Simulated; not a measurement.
# TiNi: computed DOS

```cif
data_structure
_symmetry_space_group_name_H-M 'P2_1/m'
_symmetry_Int_Tables_number 11
_cell_length_a 2.8840
_cell_length_b 4.1100
_cell_length_c 4.6650
_cell_angle_alpha 90.000
_cell_angle_beta 98.100
_cell_angle_gamma 90.000
_cell_volume 54.74
loop_
_atom_site_label
_atom_site_type_symbol
_atom_site_symmetry_multiplicity
_atom_site_Wyckoff_symbol
_atom_site_fract_x
_atom_site_fract_y
_atom_site_fract_z
_atom_site_occupancy
Ti1 Ti 2 e 0.43900 0.75000 0.73300 1
Ni1 Ni 2 e 0.03400 0.75000 0.17000 1
```

The runs use the primitive cell with vectors (2.884, 0.000, 0.000), (0.000, 4.110, 0.000), (-0.657, 0.000, 4.618) Å, to which the k mesh refers.

The cell is COD entry 1523323, as deposited and not checked against the literature; nothing was relaxed.

Method: DFT, PBE, all-electron LAPW, scalar-relativistic.

Numerical set-up: a Γ-centred 13×9×8 k mesh, Fermi–Dirac smearing of 0.05 eV, basis error target 1 meV/atom, spin-polarised from start moments Ni3 1.5, Ni4 1.5 μB (the moments died away, and the run ended non-magnetic).

States per eV and cell, averaged over 0.6 eV, from -5.8 to 1.2 eV, with energies (bin centres) from the Fermi level; empty bins are left out. The partial columns, the largest 3 alone, are projections on Löwdin-orthogonalised atomic shells (those that the program's projection atoms carry: the occupied ones and, for some elements, an empty d or f shell; other empty shells have no column), summed over atoms of an element. Weights on diffuse s and p shells depend on that basis and aren't pure angular character.

```json
{"E (eV)": "-5.6", "total": "0.63", "Ni 3d": "0.02", "Ti 3d": "0.04", "Ni 4s": "0.29"}
{"E (eV)": "-5.0", "total": "0.92", "Ni 3d": "0.10", "Ti 3d": "0.12", "Ni 4s": "0.40"}
{"E (eV)": "-4.4", "total": "2.17", "Ni 3d": "0.55", "Ti 3d": "0.53", "Ni 4s": "0.76"}
{"E (eV)": "-3.8", "total": "4.26", "Ni 3d": "2.37", "Ti 3d": "1.09", "Ni 4s": "0.31"}
{"E (eV)": "-3.2", "total": "7.27", "Ni 3d": "5.21", "Ti 3d": "1.38", "Ni 4s": "0.15"}
{"E (eV)": "-2.6", "total": "10.20", "Ni 3d": "8.18", "Ti 3d": "1.43", "Ni 4s": "0.14"}
{"E (eV)": "-2.0", "total": "9.69", "Ni 3d": "8.02", "Ti 3d": "1.19", "Ni 4s": "0.16"}
{"E (eV)": "-1.4", "total": "4.35", "Ni 3d": "2.87", "Ti 3d": "0.97", "Ni 4s": "0.22"}
{"E (eV)": "-0.8", "total": "3.38", "Ni 3d": "1.12", "Ti 3d": "1.67", "Ni 4s": "0.15"}
{"E (eV)": "-0.2", "total": "3.36", "Ni 3d": "0.94", "Ti 3d": "1.84", "Ni 4s": "0.15"}
{"E (eV)": "0.4", "total": "5.83", "Ni 3d": "1.33", "Ti 3d": "4.13", "Ni 4s": "0.07"}
{"E (eV)": "1.0", "total": "4.77", "Ni 3d": "0.72", "Ti 3d": "3.61", "Ni 4s": "0.09"}
```

(1) Which of the resolved shells contributes most within 0.3 eV of the Fermi level?

(2) Where is the centre of the filled Ni 3d states between -14 eV and the top of the filled states?

## Answers

(1) Ti 3d, with 60 % of all states there; Ni 3d follows with 27 %.

(2) -2.42 eV from the Fermi level.

Timing: the run behind this (4 atoms in its input) needed 9.6 min on one thread of Arm Neoverse V2, with a peak memory of 2.7 GiB. The command was `dft run input.yaml --threads 1 --pin off --max-ram 6144MiB --backend cpu --events-out ev --progress --plain --runs-dir out`. The host was shared with other jobs. The program was a development build.
